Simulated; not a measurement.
The system is TiNi.

```
Ni Ti
1.0
     2.98807    0.00000    0.00000
     0.00000    2.98807    0.00000
     0.00000    0.00000    2.98807
Ni Ti
1 1
Cartesian
  0.0000 0.0000 0.0000
  1.4940 1.4940 1.4940
```

The cell comes from a database or a generator and needn't be the stable form of this composition.

| Item | Value |
| --- | --- |
| Program | unnamed code |
| Task | relaxation of cell and atoms |
| Functional | BLYP |
| Dispersion | D3(BJ) |
| Potentials or basis | all-electron LAPW, scalar-relativistic |
| Basis error allowed | 0.001 eV/atom |
| k mesh | 9 × 9 × 9 |
| Occupations | fermi-dirac, width 0.05 eV |
| Spin | collinear spin, ferromagnetic start |
| Starting moments | [1.0, 1.0] μB |

At the start: volume 13.34 Å³/atom.

Where does the relaxation end?

Over 4 steps the energy falls by 12.7 meV/atom and the volume is 12.78 Å³/atom (-4.2 %); space group Pm-3m (No. 221, to 0.05 Å); moment 0.00 μB per cell.

Step by step:
| step | energy change (eV) | largest force (eV/Å) | volume (Å³) |
| --- | --- | --- | --- |
| 1 | 0.0000 | 0.0000 | 26.68 |
| 2 | -0.0253 | 0.0000 | 25.61 |
| 3 | -0.0254 | 0.0000 | 25.55 |
| 4 | -0.0254 | 0.0000 | 25.55 |

Final structure:
```
Ni Ti
1.0
     2.94543    0.00000    0.00000
     0.00000    2.94543    0.00000
     0.00000    0.00000    2.94543
Ni Ti
1 1
Direct
  0.00000 0.00000 0.00000
  0.50000 0.50000 0.50000
```

Caveat: the starting moments weren't kept.

The BLYP+D3(BJ) cell relaxation behind this (2 atoms in its input) took 27 s on 2 threads of Arm Neoverse V2, with a peak memory of 0.44 GiB. Command: `dft run input.yaml --threads 2 --pin off --max-ram 6144MiB --backend cpu --events-out ev --progress --plain --runs-dir out`. The host was shared, and the program was a development build.
